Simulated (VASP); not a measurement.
Li3Ga2: single point with PBE

The system is Li3Ga2.

```
Ga Li
1.0
     2.18350    1.26064    4.63200
    -2.18350    1.26064    4.63200
     0.00000   -2.52129    4.63200
Ga Li
2 3
Direct
  0.20463 0.20451 0.19670
  0.79319 0.79369 0.79934
  0.00604 0.00489 0.98828
  0.59315 0.59888 0.59854
  0.40465 0.39560 0.41595
```

The cell isn't the ideal one: atoms moved at random, drawn with an rms of 0.05 Å.

```json
{"Program": "VASP 6.6.1", "Task": "single point", "Functional": "PBE", "Potentials or basis": "VASP PAW PBE potentials, release 64 (Ga_d, Li_sv)", "Cutoff": "520 eV", "k mesh": "7 × 7 × 7", "Occupations": "fermi-dirac, width 0.05 eV", "Spin": "no spin polarisation"}
```

```yaml
Largest_force: 0.167 eV/Å
Band_gap_on_the_k_mesh: none (metal or under the smearing width)
```

Forces in eV/Å, atoms in the order of the input:
```
Ga  -0.023 -0.143 -0.035
Ga   0.045  0.051  0.152
Li  -0.003 -0.141 -0.024
Li   0.038  0.094 -0.026
Li  -0.057  0.139 -0.067
```

Levels at points of the mesh, in eV from the Fermi level:
| k point | band 16 | band 17 | band 18 | band 19 | band 20 | band 21 |
| --- | --- | --- | --- | --- | --- | --- |
| (0.00, 0.00, 0.00) | -0.90 | 0.66 | 0.80 | 1.42 | 2.46 | 2.61 |

Run time: 3.2 min on 1 thread of Intel(R) Xeon(R) 6975P-C (Granite Rapids), on a shared host, peak memory 0.43 GiB.
